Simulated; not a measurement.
## HfOs: reading a single point

```
Os Hf
1.0
     3.23521    0.00000    0.00000
     0.00000    3.23521    0.00000
     0.00000    0.00000    3.23521
Os Hf
1 1
Direct
  0.50000 0.50000 0.50000
  0.00000 0.00000 0.00000
```

Method: PBE, no spin polarisation; PAW, plane waves to 420 eV, 10×10×10 Γ-centred mesh, fermi-dirac occupations (width 0.1 eV), atoms fixed.

**Electronic structure.** It is a metal, with about 0.28 states/eV a cell as the mean within 0.25 eV of the Fermi level, mostly Hf d (50 %) and Os d (27 %).
**Contacts.** Os–Hf at 2.80 Å: least valence density 0.34 e/Å³ and ELF 0.25 there. Os–Os at 3.24 Å: least valence density 0.27 e/Å³ and ELF 0.47 there. Hf–Hf at 3.24 Å: least valence density 0.18 e/Å³ and ELF 0.20 there. These are pseudo-fields; inside the PAW spheres they differ from the all-electron ones.
**Charges.** Bader charges in e: Hf +1.57, Os -1.57. In the mean Hf gives up most and Os takes most.
**Formation energy.** -0.65 eV an atom against the elements' usual phases (free molecules for gases, crystals otherwise, with no correction for O₂ or N₂), so it is bound against them; other compounds may still compete. Relaxing would lower it.
**Stress.** The pressure is 5.2 GPa (compression positive), so with the atoms held at these fractions the cell would first expand.

Origin: a database entry at a rescaled volume.

The run behind this (2 atoms in its input) took 14 s of wall time on one thread (processor not recorded). The program was a development build.
